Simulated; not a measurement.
**LiGaH₄ — ⁶⁹Ga NMR of the central transition**

Cell: a computed structure from the Materials Project (it need not be an observed phase), taken as it stands.

Space group P2_1/c (No. 14); a = 4.8831, b = 7.8366, c = 8.0283 Å, β = 112.77°.

| site | Wyckoff | site symmetry | x | y | z |
| --- | --- | --- | --- | --- | --- |
| Li | 4e | 1 | 0.4208 | 0.4600 | 0.6775 |
| Ga | 4e | 1 | 0.1591 | 0.7943 | 0.4329 |
| H9 | 4e | 1 | 0.8040 | 0.1051 | 0.7293 |
| H13 | 4e | 1 | 0.6358 | 0.3761 | 0.5237 |
| H17 | 4e | 1 | 0.2621 | 0.9083 | 0.6101 |
| H21 | 4e | 1 | 0.8229 | 0.7350 | 0.3767 |

One atom of each set is listed.

Level of theory: DFT, r2SCAN, plane waves and PAW, scalar-relativistic, 500 eV cutoff, Γ-centred 6×4×4 k-points, Fermi–Dirac smearing 0.02 eV.

⁶⁹Ga has I = 3/2 and Q = 171.0 mb (Pyykkö 2018); at 9.4 T its Larmor frequency is ν₀ = 96.3 MHz. Only the quadrupole interaction is simulated: positions count from each site's isotropic chemical shift, and shift anisotropy, dipolar and J coupling are left out.

(1) Simulate the second-order pattern (static powder, Gaussian broadening 10 kHz) of site Ga (4 H at 1.59–1.62 Å).

Results:

(1) The calculation gives C_Q = 13.5 MHz and η = 0.11, so ν_Q = 6.74 MHz and the centre of gravity lies at -491 ppm (-47.3 kHz).

```
offset (kHz)  height
      -190.7       0
      -180.9       5
      -171.2      43
      -161.4      65
      -151.7      78
      -142.0     100
      -132.2      83
      -122.5      65
      -112.7      57
      -103.0      52
       -93.2      48
       -83.5      46
       -73.7      44
       -64.0      42
       -54.2      41
       -44.5      41
       -34.7      40
       -25.0      40
       -15.2      40
        -5.5      39
         4.3      33
        14.0      32
        23.8      34
        33.5      36
        43.3      39
        53.0      43
        62.8      51
        72.5      69
        82.2      94
        92.0      53
       101.7       6
       111.5       0
```

The run behind this (24 atoms in its input) took 1.8 min on one thread of Arm Neoverse V2. Launch command: `dft run input.yaml --threads 1 --pin off --max-ram 2560MiB --backend cpu --events-out ev --progress --plain --runs-dir out`. The host was shared with other jobs. The program was a development build.
